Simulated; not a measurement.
An input for the program (MnSe):

Contents of input.yaml:

```yaml
crystal:
  lattice:
    - [0.0, 2.7014047012, 2.7014047012]
    - [2.7014047012, 0.0, 2.7014047012]
    - [2.7014047012, 2.7014047012, 0.0]
  atoms:
    - { symbol: Se, position: [0.75, 0.75, 0.75] }
    - { symbol: Mn, position: [0.0, 0.0, 0.0], spin: 1.479, spin_axis: [0.46368, -0.260228, 0.846925] }
kpoints:
  mp_grid: { grid: [6, 6, 6] }
scf:
  occupations: { method: fermi_dirac, width: 0.15 }
hamiltonian:
  xc: pbe
  pseudopotentials:
    kind: all_electron
    lapw: { basis_error: 0.0005, muffin_tin_radii: { Mn: 0.702, Se: 0.702 } }
  hubbard:
    sites: [{ species: Mn, l: d, u_eff: 4.5 }]
    double_counting: fll
    projectors: atomic
magnetization:
  noncollinear: true
  spin_orbit: true
output:
  forces: true
  stress: true
  eigenvalues: true
  populations: true
  hubbard: {}
```

Potentials or basis: all-electron LAPW, relativistic spinors.

Launch:

```bash
$ dft run input.yaml --threads 2 --pin off --max-ram 6144MiB --backend cpu --events-out ev --progress --plain --runs-dir out
```

Problem. What does the program do with it?

Solution. The run stopped without a result. It printed:

Output:

```text
[... 15 lines left out ...]
Error: memory limit exceeded: the `scf loop` phase needs 15.14 GiB against the run's memory maximum of 6.00 GiB; largest carriers: full-potential basis 11.91 GiB, wavefunctions 1.73 GiB, full-potential states 0.51 GiB, unmodelled-tail allowance 0.30 GiB, full-potential band sums 0.28 GiB; a smaller basis.ecutwfc or, where none is typed, a larger hamiltonian.pseudopotentials.lapw.basis_error lowers the `full-potential` rows, and so do fewer k-points and bands; wavefunction blocks cannot be spilled: the DFT+U terms tabulate every k-point at once
with nothing else changed it takes a maximum of at least 15.15 GiB, with nothing to spare, and 16.66 GiB leaves up to a tenth: --max-ram 16.66GiB where that set the maximum, else more of the term that did, and with no share typed, where 16.66 GiB is over 0.88 of the host's memory or its container's limit, a share of 0.88 or more that holds the maxi
```

The run behind this (2 atoms in its input) lasted 2.1 s of wall time on 2 threads of Intel Xeon Platinum 8175M (Skylake/Cascade Lake). The machine was shared, so the time is rough. The program was a development build.
